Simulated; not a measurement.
# Structures of Sb2Ru: which is lowest?

Plane-wave DFT with scalar-relativistic PAW potentials, cutoff 420 eV, Γ-centred meshes chosen by cell and gap, Gaussian smearing with energies taken to zero width. Every cell was relaxed (cell and atoms) in a run of its own, within the symmetry of its start. Functional: PBE+D3(BJ).

Relaxed structures (starts from databases or built by putting these elements on another compound's sites):
A. P6_3/mmc, 6 atoms in the computed cell, a = 3.350 Å, c = 13.204 Å; sites (symmetry × multiplicity) Sb 3m. × 4, Ru -6m2 × 2; start: built
B. Pnnm, 6 atoms in the computed cell, a = 5.968 Å, b = 6.679 Å, c = 3.176 Å; sites (symmetry × multiplicity) Sb ..m × 4, Ru ..2/m × 2; start: database

Problem. Rank them by energy. Could pressure change the order?

Solution.
| structure | group | E − E(lowest) (meV/atom) | V (Å³/atom) | gap on mesh (eV) |
| --- | --- | --- | --- | --- |
| B | Pnnm | 0.0 | 21.10 | 0.04 |
| A | P6_3/mmc | 279 | 21.39 | 0.00 |

B is lowest, 279 meV/atom under A. The lowest is also the densest of these, so pressure wouldn't bring one of the others in at first order. Other structures may lie lower than all of these, and vibrations aren't counted.

Spin-orbit coupling is left out, which matters for the bands of heavy elements.

Run times: of two timed runs behind this (PBE+D3(BJ) cell relaxation; inputs of 6 atoms), the shorter took 27 s of wall time and the longer 3.2 min, on 1 to 2 threads of Arm Neoverse V1 or Intel Xeon 6975P-C (Granite Rapids). The hosts were shared with other jobs. The program was a development build.
